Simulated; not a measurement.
# HfGeS: do energies and stresses tell the same story?

These are results of an electronic-structure code, DFT PBE, scalar-relativistic, plane waves, PAW, not measurements.

Settings: cutoff 420 eV, Γ-centred mesh 10×10×6 on the computed 6-atom cell, Gaussian smearing of 0.10 eV; no spin polarisation.

Relaxed cell: P4/nmm, a = 3.636 Å, b = 3.636 Å, c = 7.993 Å, α = 90.00°, β = 90.00°, γ = 90.00°, 6 atoms in the primitive cell. Whether it is the stable form of this composition wasn't checked.

Energies at zero smearing and pressures from the stress tensor, at volumes with shape and atoms relaxed:
```json
{"V (Å³/atom)": "15.497", "E − E(first) (meV/atom)": "0.00", "P (GPa)": "20.84"}
{"V (Å³/atom)": "16.025", "E − E(first) (meV/atom)": "-57.62", "P (GPa)": "14.29"}
{"V (Å³/atom)": "16.554", "E − E(first) (meV/atom)": "-95.31", "P (GPa)": "8.73"}
{"V (Å³/atom)": "17.082", "E − E(first) (meV/atom)": "-116.06", "P (GPa)": "4.01"}
{"V (Å³/atom)": "17.610", "E − E(first) (meV/atom)": "-122.47", "P (GPa)": "0.00"}
{"V (Å³/atom)": "18.139", "E − E(first) (meV/atom)": "-116.67", "P (GPa)": "-3.41"}
{"V (Å³/atom)": "18.667", "E − E(first) (meV/atom)": "-100.49", "P (GPa)": "-6.31"}
{"V (Å³/atom)": "19.371", "E − E(first) (meV/atom)": "-65.45", "P (GPa)": "-9.51"}
```

Q: Check P = −dE/dV between neighbouring volumes, and get the bulk modulus from the pressures alone.

A: With 1 eV/Å³ = 160.2 GPa:
| middle V (Å³/atom) | −ΔE/ΔV (GPa) | mean P (GPa) |
| --- | --- | --- |
| 15.761 | 17.475 | 17.565 |
| 16.289 | 11.428 | 11.510 |
| 16.818 | 6.295 | 6.369 |
| 17.346 | 1.943 | 2.005 |
| 17.874 | -1.759 | -1.706 |
| 18.403 | -4.907 | -4.863 |
| 19.019 | -7.970 | -7.911 |

The two differ by 0.09 GPa at most. The mean of two end pressures misses the average over a step by about ΔV² P″/12, up to 0.09 GPa here; with that taken off 0.01 GPa remains. Around V = 17.610 Å³/atom, the two neighbours give B = −V ΔP/ΔV = 17.610 × 7.42 / 1.057 = 123.7 GPa, against B0 = 123.1 GPa from the Birch–Murnaghan fit of the energies.

Spin–orbit coupling is left out, which can shift energies with elements as heavy as these.

Wall time of the runs with 6 atoms in the input, where recorded: PBE cell relaxation, 32 s on 4 threads of Intel Xeon Platinum 8559C (Emerald Rapids); PBE fixed-volume relaxation (7 runs), 69 s to 2.6 min each on one thread (processor not recorded); PBE single point, 94 s on one thread (processor not recorded). The times give a sense of scale, and aren't a controlled comparison. Some hosts were shared, so the times are rough. The program was a development build.
